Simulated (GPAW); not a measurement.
# ZrO2 (P1) in GPAW: single point with PBE

Aim: the single point of ZrO2 with PBE.

Everything below comes from runs of GPAW 26.7.0. Logs are shortened: lines on timing, memory, paths and dates and some standing lists are left out, and cuts for length are marked. The log counts tension as positive stress, the text compression.

### Step 1. The cell of the first run

The typed cell holds 6 atoms: a = 3.596 Å, b = 3.596 Å, c = 5.177 Å, α = 90.00°, β = 90.00°, γ = 90.00°.

### Step 2. Single point, PBE (atom 5 moved 0.30 Å)

run.py reads:

```python
from ase import Atoms
from ase.dft.bandgap import bandgap
from ase.io import write
from ase.units import GPa
from gpaw import GPAW, PW

atoms = Atoms(['Zr', 'Zr', 'O', 'O', 'O', 'O'],
              cell=[[3.5961, 0.0, 0.0],
                    [0.0, 3.5961, 0.0],
                    [0.0, 0.0, 5.177]],
              scaled_positions=[[0.98931989, 0.9974811, 0.00593127],
                                [0.48931989, 0.4974811, 0.50593127],
                                [0.98931989, 0.4974811, 0.20893127],
                                [0.98931989, 0.4974811, 0.70893127],
                                [0.55340055, 0.01259449, 0.26734363],
                                [0.48931989, 0.9974811, 0.80293127]],
              pbc=True)

calc = GPAW(mode=PW(600),
            xc='PBE',
            kpts={'size': (5, 5, 4), 'gamma': True},
            occupations={'name': 'fermi-dirac', 'width': 0.05},
            nbands=43,
            maxiter=120,
            txt='gpaw.txt')
atoms.calc = calc
energy = atoms.get_potential_energy()
forces = atoms.get_forces()
stress = atoms.get_stress()
calc.write('gs.gpw')
write('result.traj', atoms)
print(f'Energy: {energy:.6f} eV')
print('Forces (eV/A):')
print(forces.round(4))
print('Stress (GPa):', (stress / GPa).round(3))
print('Fermi level:', round(calc.get_fermi_level(), 4), 'eV')
print(f'Gap: {bandgap(calc)[0]:.4f} eV, direct: {bandgap(calc, direct=True)[0]:.4f} eV')
```

Potentials or basis: GPAW PAW data sets (gpaw-data 1.2.1), pw.

Run with:

```sh
$ OMP_NUM_THREADS=1 python run.py
```

gpaw.txt:

```text
__  _  _
 | _ |_)|_||  |
 |__||  | ||/\| - 26.7.0

Input parameters:
  mode=PW(ecut=600.0),
  kpts=MonkhorstPack(size=(5, 5, 4), gamma=True),
  maxiter=120,
  nbands=43,
  occupations=Occupations(name='fermi-dirac', width=0.05),
  xc=XC(name='PBE')

Diagonalizing LCAO Hamiltonian
Converting LCAO to pw mode
   .--------.
  /|   O    |
 * |        |
 | |       O|
 | |  Zr    |
 | |        |
 | .--O----OZr
 |/        /
 *--------*

Atoms  # Å, Bohr magnetons
|   | symbol |        x |        y |        z |    initial magnetic moments |
|---|--------|----------|----------|----------|-----------------------------|
| 0 |     Zr | 3.557693 | 3.587042 | 0.030706 | ( 0.0000,  0.0000,  0.0000) |
| 1 |     Zr | 1.759643 | 1.788992 | 2.619206 | ( 0.0000,  0.0000,  0.0000) |
| 2 |      O | 3.557693 | 1.788992 | 1.081637 | ( 0.0000,  0.0000,  0.0000) |
| 3 |      O | 3.557693 | 1.788992 | 3.670137 | ( 0.0000,  0.0000,  0.0000) |
| 4 |      O | 1.990084 | 0.045291 | 1.384038 | ( 0.0000,  0.0000,  0.0000) |
| 5 |      O | 1.759643 | 3.587042 | 4.156775 | ( 0.0000,  0.0000,  0.0000) |

Unit cell  # Å
| periodic |        x |        y |        z |  lengths |    angles |
|----------|----------|----------|----------|----------|-----------|
|      yes | 3.596100 | 0.000000 | 0.000000 | 3.596100 | 90.000000 |
|      yes | 0.000000 | 3.596100 | 0.000000 | 3.596100 | 90.000000 |
|      yes | 0.000000 | 0.000000 | 5.177000 | 5.177000 | 90.000000 |

Number of symmetries: 1
Symmetry operations  # r_c * U_cc + t_c -> r_c
|   | kind |            matrix            |
|---|------|------------------------------|
| 0 |  E   |  1, 0, 0,  0, 1, 0,  0, 0, 1 |

BZ-sampling:
  Number of BZ points: 100
  Number of IBZ points: 51

  Monkhorst-Pack size: [5, 5, 4]
  Monkhorst-Pack shift: [0.0, 0.0, 0.125]

K-points  # in reciprocal-cell coordinates
|     |                                coordinates |     weight |
|-----|--------------------------------------------|------------|
|   0 | (  0.00000000,   0.00000000,   0.00000000) | 0.01000000 |
|   1 | (  0.00000000,   0.00000000,   0.25000000) | 0.02000000 |
|   2 | (  0.00000000,   0.00000000,   0.50000000) | 0.01000000 |
|   3 | (  0.00000000,   0.20000000,  -0.25000000) | 0.02000000 |
|   4 | (  0.00000000,   0.20000000,   0.00000000) | 0.02000000 |
|   5 | (  0.00000000,   0.20000000,   0.25000000) | 0.02000000 |
|   6 | (  0.00000000,   0.20000000,   0.50000000) | 0.02000000 |
|   7 | (  0.00000000,   0.40000000,  -0.25000000) | 0.02000000 |
|   8 | (  0.00000000,   0.40000000,   0.00000000) | 0.02000000 |
|   9 | (  0.00000000,   0.40000000,   0.25000000) | 0.02000000 |
| ... |                                            |            |
|  50 | (  0.40000000,   0.40000000,   0.50000000) | 0.02000000 |

Plane wave coefficients: 2252
Cutoff: 600.0 eV

Spin-components: 1 (collinear spins)
Bands:           43
Projectors:      32
Spin-degeneracy: 2
Datatype:        complex128

Parallelization:
  kpt:    1
  domain: 1
  band:   1

Density:
  Valence electrons: 48.0
  Components: 1
  Grid points: [21 21 30]
  Charge: 0.0  # |e|

Potential:
  Grid points: [21 21 30]

species:
  Zr:
    name:    Zirconium
    Z:       40.0
    valence: 12
    core:    28
    charge:  0.0  # [|e|]
    compensation charges:
      type: gauss
      rc: 0.40  # [Å]
      lmax: 2
    cutoffs:
      filter: 2.39  # [Å]
      core: 1.59  # [Å]
    projectors
    | kind |    occ | energy [eV] | rcut [Å] |
    |------|--------|-------------|----------|
    |   4s |  2.000 |     -54.478 |    1.323 |
    |   5s |  2.000 |      -4.438 |    1.323 |
    |   4p |  6.000 |     -32.467 |    1.334 |
    |   5p |  0.000 |      -1.470 |    1.334 |
    |   4d |  2.000 |      -3.600 |    1.244 |
    |    d |        |      23.611 |    1.244 |

    Using partial waves for Zr as LCAO basis

  O:
    name:    Oxygen
    Z:       8.0
    valence: 6
    core:    2
    charge:  0.0  # [|e|]
    compensation charges:
      type: gauss
      rc: 0.21  # [Å]
      lmax: 2
    cutoffs:
      filter: 1.17  # [Å]
      core: 0.83  # [Å]
    projectors
    | kind |    occ | energy [eV] | rcut [Å] |
    |------|--------|-------------|----------|
    |   2s |  2.000 |     -23.961 |    0.688 |
    |   2p |  4.000 |      -9.029 |    0.598 |
    |    s |        |       3.251 |    0.688 |
    |    p |        |      18.182 |    0.598 |
    |    d |        |       0.000 |    0.619 |

    Using partial waves for O as LCAO basis

Reference energy: -203950.551675  # eV

eigensolver:
  PPCG
  Converge bands: occupied
  niter=2

density mixing:
  MSR1-Mixer
  Pratt-step length: 0.05
  Maximum mixing coefficient: 0.75
  Old densities: 10
  SVD Regularization: 0.005
  Good broyden scale: 1.0
  Trust region scale: 1.0
  Backstep threshold: 4.0
  History deletion threshold: 6.0
  Fourier metric: weight=20.0, sigma=0.015

occupation numbers:
  Fermi-Dirac:
    width: 0.0500  # eV

poisson solver:
  ecut: 4800.0  # eV

xc functional:
  name: PBE with 2 nearest neighbor stencil

convergence criteria:
- Maximum [total energy] change in last 3 cyles: 0.0005 eV / valence electron
- Maximum integral of absolute [dens]ity change: 0.0001 electrons / valence electron
- Maximum integral of absolute [eigenst]ate change: 4e-08 eV^2 / valence electron
maximum number of iterations: 120

SCF iterations
|iter     | |      energy | eigst |  dens |
|---------|-|-------------|-------|-------|
|iter:   1| |  -63.395371 | +0.23 |       |
|iter:   2| |  -61.078425 | -1.36 | -0.80 |
|iter:   3| |  -55.341415 | -0.57 | -0.86 |
|iter:   4| |  -55.326982 | -2.21 | -1.47 |
|iter:   5| |  -55.348131c| -2.58 | -1.70 |
|iter:   6| |  -55.343107c| -3.52 | -2.41 |
|iter:   7| |  -55.342917c| -4.68 | -2.92 |
|iter:   8| |  -55.342926c| -5.40 | -3.22 |
|iter:   9| |  -55.342932c| -6.13 | -3.62 |
|iter:  10| |  -55.342934c| -6.66 | -3.99 |
|iter:  11| |  -55.342934c| -7.58c| -4.34c|

Converged in 11 steps
Energy contributions relative to reference atoms: (reference = -203950.551675)

Energy contributions:
  Kinetic:          50.643465
  Coulomb:         -57.578430
  Zero:              0.930489
  External:          0.000000
  Xc:              -49.338457
  Entropy:          -0.000000
  Spinorbit:         0.000000
  ----------------------------
  Free energy:     -55.342934
  Extrapolated:    -55.342934

dipole moment: (31.015225, 13.735224, -18.149103)  # |e|*Ang

Fermi level: 8.683
Eigenvalues  # (at kpt = [0.000, 0.000, 0.000])
| band index |      eig [eV] | occ [0-2] |
|------------|---------------|-----------|
|          0 |       -40.327 |     2.000 |
|        ... |               |           |
|         16 |         4.790 |     2.000 |
|         17 |         4.951 |     2.000 |
|         18 |         5.978 |     2.000 |
|         19 |         6.569 |     2.000 |
|         20 |         6.987 |     2.000 |
|         21 |         7.223 |     2.000 |
[... 8 lines left out ...]
|         30 |        14.811 |     0.000 |
|         31 |        15.510 |     0.000 |
|        ... |               |           |
|         42 |        24.846 |     0.000 |

Gap: 3.857 eV
Transition (v -> c):
  (s=0, k=33, n=23, [0.40, -0.40, 0.25]) -> (s=0, k=0, n=24, [0.00, 0.00, 0.00])
Direct/indirect transitions are different
Direct gap: 3.948 eV
Transition at: (s=0, k=0, n=23, [0.00, 0.00, 0.00])

Forces  # eV/Ang
|        x |        y |        z |
|----------|----------|----------|
|  0.16134 | -0.00685 | -0.49571 |  # Zr   0
|  0.44072 |  0.09880 | -0.71744 |  # Zr   1
|  1.39974 |  0.44206 |  0.24340 |  # O    2
|  0.07570 |  0.01889 | -0.32303 |  # O    3
| -2.37276 | -0.57945 |  2.97672 |  # O    4
|  0.30153 |  0.02351 | -1.69188 |  # O    5

Stress tensor  # eV/Ang^3
|         x |         y |         z |
|-----------|-----------|-----------|
| -0.014336 | -0.003205 |  0.019218 |
| -0.003205 |  0.022352 | -0.004188 |
|  0.019218 | -0.004188 |  0.013905 |

# Writing to gs.gpw (mode='')
```

Wall time 2 min (1 thread of Arm Neoverse V1, shared host); peak memory 0.25 GiB.

Results:

| Item | Value |
| --- | --- |
| Free energy | -55.3429 eV |
| Pressure | -1.2 GPa |
| Largest force | 3.851 eV/Å |
| Band gap on the k mesh | 3.86 eV, indirect (least direct gap 3.95 eV) |

Forces on the atoms (eV/Å):
```
Zr   0.161 -0.007 -0.496
Zr   0.441  0.099 -0.717
O    1.400  0.442  0.243
O    0.076  0.019 -0.323
O   -2.373 -0.579  2.977
O    0.302  0.024 -1.692
```

Levels at points of the mesh, in eV from the valence-band top:
```
           k point  band 22  band 23  band 24  band 25  band 26  band 27
(0.00, 0.00, 0.00)    -0.34    -0.15    -0.09     3.86     4.00     4.87
(0.00, 0.00, 0.50)    -0.37    -0.22    -0.09     4.26     4.47     4.59
```

Caveat: the cutoff is short for stress and forces, so pressures can be off by a GPa or more; an odd mesh through Γ misses points on the zone boundary, where band edges often lie.
